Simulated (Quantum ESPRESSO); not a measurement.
# ZnS (Wurtzite-2H) (P6_3mc) in Quantum ESPRESSO: further runs, part 3 of 3

Quantum ESPRESSO 7.5.

## (4) Berry-phase polarisation, LDA

File pw.in:

```
&CONTROL
  calculation = 'scf'
  prefix = 'pwscf'
  outdir = './tmp'
  pseudo_dir = './pseudo'
  tprnfor = .true.
  tstress = .true.
  disk_io = 'low'
/
&SYSTEM
  ibrav = 0
  A = 3.811
  nat = 4
  ntyp = 2
  ecutwfc = 36
  ecutrho = 216
  nbnd = 26
  occupations = 'smearing'
  smearing = 'fd'
  degauss = 0.00367493
/
&ELECTRONS
  conv_thr = 8d-10
  electron_maxstep = 120
  mixing_beta = 0.5
/
ATOMIC_SPECIES
Zn    65.3800 Zn.LDA_PW-JTH.UPF
S     32.0600 S.LDA_PW-JTH.UPF
CELL_PARAMETERS alat
   1.0000000000    0.0000000000    0.0000000000
  -0.5000000000    0.8660254038    0.0000000000
   0.0000000000    0.0000000000    1.6357911309
ATOMIC_POSITIONS alat
Zn     0.5000000000    0.2886751346    0.8178955655
Zn    -0.0000000001    0.5773502692    0.0000000000
S      0.5000000000    0.2886751346    1.4476751509
S     -0.0000000001    0.5773502692    0.6297795854
K_POINTS automatic
4 4 2 0 0 0
```

File relax.in:

```
&CONTROL
  calculation = 'vc-relax'
  prefix = 'pwscf'
  outdir = './tmp'
  pseudo_dir = './pseudo'
  tprnfor = .true.
  tstress = .true.
  disk_io = 'low'
  nstep = 40
  forc_conv_thr = 0.0001
  etot_conv_thr = 1d-06
/
&SYSTEM
  ibrav = 0
  A = 3.811
  nat = 4
  ntyp = 2
  ecutwfc = 36
  ecutrho = 216
  nbnd = 26
  occupations = 'smearing'
  smearing = 'fd'
  degauss = 0.00367493
/
&ELECTRONS
  conv_thr = 8d-10
  electron_maxstep = 120
  mixing_beta = 0.5
/
&IONS
  ion_dynamics = 'bfgs'
/
&CELL
  cell_dynamics = 'bfgs'
  press = 0
  press_conv_thr = 0.2
/
ATOMIC_SPECIES
Zn    65.3800 Zn.LDA_PW-JTH.UPF
S     32.0600 S.LDA_PW-JTH.UPF
CELL_PARAMETERS alat
   1.0000000000    0.0000000000    0.0000000000
  -0.5000000000    0.8660254038    0.0000000000
   0.0000000000    0.0000000000    1.6357911309
ATOMIC_POSITIONS alat
Zn     0.5000000000    0.2886751346    0.8178955655
Zn    -0.0000000001    0.5773502692    0.0000000000
S      0.5000000000    0.2886751346    1.4476751509
S     -0.0000000001    0.5773502692    0.6297795854
K_POINTS automatic
4 4 2 0 0 0
```

File scf2.in:

```
&CONTROL
  calculation = 'scf'
  prefix = 'pwscf'
  outdir = './tmp'
  pseudo_dir = './pseudo'
  tprnfor = .true.
  tstress = .true.
  disk_io = 'low'
/
&SYSTEM
  ibrav = 0
  A = 3.73478771
  nat = 4
  ntyp = 2
  ecutwfc = 36
  ecutrho = 216
  nbnd = 26
  occupations = 'fixed'
/
&ELECTRONS
  conv_thr = 1d-11
  electron_maxstep = 120
  mixing_beta = 0.5
  startingpot = 'file'
  startingwfc = 'file'
/
ATOMIC_SPECIES
Zn    65.3800 Zn.LDA_PW-JTH.UPF
S     32.0600 S.LDA_PW-JTH.UPF
CELL_PARAMETERS alat
   1.0000000008    0.0000000000    0.0000000000
  -0.5000000004    0.8660254045    0.0000000000
   0.0000000000    0.0000000000    1.6373073182
ATOMIC_POSITIONS alat
Zn     0.5000000004    0.2886751348    0.8275580942
Zn    -0.0000000001    0.5773502697    0.0089044351
S      0.5000000004    0.2886751348    1.4401125415
S     -0.0000000001    0.5773502697    0.6214588824
K_POINTS automatic
4 4 2 0 0 0
```

File berry1.in:

```
&CONTROL
  calculation = 'nscf'
  prefix = 'pwscf'
  outdir = './tmp'
  pseudo_dir = './pseudo'
  disk_io = 'low'
  lberry = .true.
  gdir = 1
  nppstr = 8
/
&SYSTEM
  ibrav = 0
  A = 3.73478771
  nat = 4
  ntyp = 2
  ecutwfc = 36
  ecutrho = 216
  occupations = 'fixed'
/
&ELECTRONS
  conv_thr = 1d-10
  electron_maxstep = 120
  mixing_beta = 0.5
/
ATOMIC_SPECIES
Zn    65.3800 Zn.LDA_PW-JTH.UPF
S     32.0600 S.LDA_PW-JTH.UPF
CELL_PARAMETERS alat
   1.0000000008    0.0000000000    0.0000000000
  -0.5000000004    0.8660254045    0.0000000000
   0.0000000000    0.0000000000    1.6373073182
ATOMIC_POSITIONS alat
Zn     0.5000000004    0.2886751348    0.8275580942
Zn    -0.0000000001    0.5773502697    0.0089044351
S      0.5000000004    0.2886751348    1.4401125415
S     -0.0000000001    0.5773502697    0.6214588824
K_POINTS automatic
8 4 2 0 0 0
```

File berry2.in:

```
&CONTROL
  calculation = 'nscf'
  prefix = 'pwscf'
  outdir = './tmp'
  pseudo_dir = './pseudo'
  disk_io = 'low'
  lberry = .true.
  gdir = 2
  nppstr = 8
/
&SYSTEM
  ibrav = 0
  A = 3.73478771
  nat = 4
  ntyp = 2
  ecutwfc = 36
  ecutrho = 216
  occupations = 'fixed'
/
&ELECTRONS
  conv_thr = 1d-10
  electron_maxstep = 120
  mixing_beta = 0.5
/
ATOMIC_SPECIES
Zn    65.3800 Zn.LDA_PW-JTH.UPF
S     32.0600 S.LDA_PW-JTH.UPF
CELL_PARAMETERS alat
   1.0000000008    0.0000000000    0.0000000000
  -0.5000000004    0.8660254045    0.0000000000
   0.0000000000    0.0000000000    1.6373073182
ATOMIC_POSITIONS alat
Zn     0.5000000004    0.2886751348    0.8275580942
Zn    -0.0000000001    0.5773502697    0.0089044351
S      0.5000000004    0.2886751348    1.4401125415
S     -0.0000000001    0.5773502697    0.6214588824
K_POINTS automatic
4 8 2 0 0 0
```

File berry3.in:

```
&CONTROL
  calculation = 'nscf'
  prefix = 'pwscf'
  outdir = './tmp'
  pseudo_dir = './pseudo'
  disk_io = 'low'
  lberry = .true.
  gdir = 3
  nppstr = 8
/
&SYSTEM
  ibrav = 0
  A = 3.73478771
  nat = 4
  ntyp = 2
  ecutwfc = 36
  ecutrho = 216
  occupations = 'fixed'
/
&ELECTRONS
  conv_thr = 1d-10
  electron_maxstep = 120
  mixing_beta = 0.5
/
ATOMIC_SPECIES
Zn    65.3800 Zn.LDA_PW-JTH.UPF
S     32.0600 S.LDA_PW-JTH.UPF
CELL_PARAMETERS alat
   1.0000000008    0.0000000000    0.0000000000
  -0.5000000004    0.8660254045    0.0000000000
   0.0000000000    0.0000000000    1.6373073182
ATOMIC_POSITIONS alat
Zn     0.5000000004    0.2886751348    0.8275580942
Zn    -0.0000000001    0.5773502697    0.0089044351
S      0.5000000004    0.2886751348    1.4401125415
S     -0.0000000001    0.5773502697    0.6214588824
K_POINTS automatic
4 4 8 0 0 0
```

Potentials or basis: JTH 2.0 LDA.

The run is started by

```
$ OMP_NUM_THREADS=1 pw.x -in pw.in > pw.out
$ OMP_NUM_THREADS=1 pw.x -in relax.in > relax.out
$ OMP_NUM_THREADS=1 pw.x -in scf2.in > scf2.out
$ OMP_NUM_THREADS=1 pw.x -in berry1.in > berry1.out
$ OMP_NUM_THREADS=1 pw.x -in berry2.in > berry2.out
$ OMP_NUM_THREADS=1 pw.x -in berry3.in > berry3.out
```

pw.out:

```text
This program is part of the open-source Quantum ESPRESSO suite
     for quantum simulation of materials; please cite
         "P. Giannozzi et al., J. Phys.:Condens. Matter 21 395502 (2009);
         "P. Giannozzi et al., J. Phys.:Condens. Matter 29 465901 (2017);
         "P. Giannozzi et al., J. Chem. Phys. 152 154105 (2020);
     in publications or presentations arising from this work. More details at

     file Zn.LDA_PW-JTH.UPF: wavefunction(s)  0S 0P 0P 3D 0D renormalized
     file S.LDA_PW-JTH.UPF: wavefunction(s)  3S 0S 3P 0P renormalized
     Message from routine setup:
     using ibrav=0 with symmetry is DISCOURAGED, use correct ibrav instead

     G-vector sticks info
     --------------------
     sticks:   dense  smooth     PW     G-vecs:    dense   smooth      PW
     Sum         769     511    151                28423    15399    2539

     Using Slab Decomposition

     bravais-lattice index     =            0
     lattice parameter (alat)  =       7.2017  a.u.
     unit-cell volume          =     529.1416 (a.u.)^3
     number of atoms/cell      =            4
     number of atomic types    =            2
     number of electrons       =        36.00
     number of Kohn-Sham states=           26
     kinetic-energy cutoff     =      36.0000  Ry
     charge density cutoff     =     216.0000  Ry
     scf convergence threshold =      8.0E-10
     mixing beta               =       0.5000
     number of iterations used =            8  plain     mixing
     Exchange-correlation= SLA PW NOGX NOGC
[... 201 lines left out ...]
     5.1690   5.1690  10.3782  10.3782  11.8546  11.8546  13.7318  13.7318
    14.2552  14.2552

          k = 0.0000-0.5774 0.0000 (  1926 PWs)   bands (ev):

    -5.9262  -5.5959  -0.1935  -0.0952   0.0184   0.0641   0.0959   0.1544
     0.2860   0.3438   0.4204   0.4297   1.3550   1.9861   3.0768   4.0113
     4.6907   5.2995   9.6899  10.3562  11.2857  13.2697  13.5170  14.5335
    15.1436  17.3831

          k = 0.0000-0.5774-0.3057 (  1932 PWs)   bands (ev):

    -5.7506  -5.7506  -0.1932  -0.1932  -0.0156  -0.0156   0.1279   0.1279
     0.3054   0.3054   0.4777   0.4777   1.2823   1.2823   4.6074   4.6074
     4.7382   4.7382   9.6784   9.6784  11.2558  11.2558  15.1109  15.1109
    15.3118  15.3118
[... 10 lines left out ...]
    -5.7576  -5.7576  -0.1102  -0.1102  -0.0089  -0.0089   0.0289   0.0289
     0.2711   0.2711   0.4562   0.4562   1.7267   1.7267   3.6420   3.6420
     4.9075   4.9075  10.6209  10.6209  12.4632  12.4632  13.3357  13.3357
    14.6405  14.6405

     the Fermi energy is     7.3081 ev

!    total energy              =    -604.87059239 Ry
     total all-electron energy =      -604.870592 Ry
     estimated scf accuracy    <          1.9E-10 Ry
     smearing contrib. (-TS)   =      -0.00000000 Ry
     internal energy E=F+TS    =    -604.87059239 Ry

     The total energy is F=E-TS. E is the sum of the following terms:
     one-electron contribution =    -172.42532464 Ry
     hartree contribution      =      84.76527709 Ry
     xc contribution           =     -43.35052815 Ry
     ewald contribution        =    -184.34661109 Ry
     one-center paw contrib.   =    -289.51340560 Ry

     convergence has been achieved in  10 iterations

     negative rho (up, down):  1.035E-01 0.000E+00

     Forces acting on atoms (cartesian axes, Ry/au):

     atom    1 type  1   force =     0.00000000    0.00000000    0.01198414
     atom    2 type  1   force =     0.00000000    0.00000000    0.01198414
     atom    3 type  2   force =    -0.00000000    0.00000000   -0.01198414
     atom    4 type  2   force =     0.00000000    0.00000000   -0.01198414

     Total force =     0.023968     Total SCF correction =     0.000005

     Computing stress (Cartesian axis) and pressure

     negative rho (up, down):  1.035E-01 0.000E+00
          total   stress  (Ry/bohr**3)                   (kbar)     P=      -44.60
  -0.00025933  -0.00000000   0.00000000          -38.15       -0.00        0.00
   0.00000000  -0.00025933   0.00000000            0.00      -38.15        0.00
   0.00000000   0.00000000  -0.00039082            0.00        0.00      -57.49

=------------------------------------------------------------------------------=
   JOB DONE.
=------------------------------------------------------------------------------=
```

scf2.out:

```text
This program is part of the open-source Quantum ESPRESSO suite
     for quantum simulation of materials; please cite
         "P. Giannozzi et al., J. Phys.:Condens. Matter 21 395502 (2009);
         "P. Giannozzi et al., J. Phys.:Condens. Matter 29 465901 (2017);
         "P. Giannozzi et al., J. Chem. Phys. 152 154105 (2020);
[... 208 lines left out ...]
  -0.00000000  -0.00000219   0.00000000           -0.00       -0.32        0.00
   0.00000000   0.00000000  -0.00000223            0.00        0.00       -0.33

=------------------------------------------------------------------------------=
   JOB DONE.
=------------------------------------------------------------------------------=
```

Run time: 6.2 min. Hardware: 1 thread of Arm Neoverse V1, shared host; peak memory 0.15 GiB.

Results:

```
Free energy            : -8229.7575 eV
Band gap on the k mesh : 2.21 eV, direct
```

Levels at points of the mesh, in eV from the valence-band top:
```
             k point  band 16  band 17  band 18  band 19  band 20  band 21
  (0.00, 0.00, 0.00)    -0.09     0.00     0.00     2.21     2.96     6.06
 (0.00, 0.00, -0.50)    -0.53    -0.53    -0.53     3.48     3.48     6.55
 (0.00, -0.50, 0.00)    -2.51    -1.93    -0.99     3.37     4.20     4.88
(0.00, -0.50, -0.50)    -1.82    -1.81    -1.81     3.32     3.32     5.00
```

Berry-phase polarisation along the lattice vectors (C/m²): 0.000, 0.000, 0.665; quanta: 1.620, 1.620, 2.653

Berry phases in units of 2π:
```tsv
direction	ionic	electronic	their sum is defined modulo
a1	0.000	0.000	2
a2	0.000	0.000	2
a3	-0.315	0.816	2
```

Caveat: the k mesh is coarse (spacing up to 0.50 Å⁻¹), so the values aren't converged; the cutoff is too short for stress, so the log's stress isn't used; the cutoff is low for these files, which shifts pressure and relaxed volume; the cutoff lies well under what these potentials need, so the values aren't converged; with symmetry on, the polarisation can be off by several percent.

## (5) Overview

```csv
level,potentials or basis,k mesh,cutoff (eV),diago david ndim,form of the LDA correlation,other keys,gap on the mesh (eV)
PBE,JTH 2.0 PBE,3 × 3 × 2,490,3,-,diago_david_ndim = 3; k = 3 × 3 × 2,2.06
LDA,PseudoDojo 0.4.1 SR LDA stringent,4 × 4 × 2,980,-,PW92,-,2.22
LDA,JTH 2.0 LDA,4 × 4 × 2,490,-,PW92,-,2.21
```

Alike in all rows: task Berry-phase polarisation; no spin polarisation; cell relaxed; smearing fermi-dirac 0.05 eV; the mesh is coarse, so values aren't converged.

Caveats: all runs use coarse meshes; with symmetry on, the polarisation can be off by several percent; the cutoff is low for these files, which shifts pressure and relaxed volume (some runs); the cutoff lies well under what these potentials need, so the values aren't converged (some runs); the local potential of these files has a noisy tail that shifts the pressure, which isn't listed (some runs).

Total energies depend on the potentials used, so only differences within one code and one set of settings carry meaning.
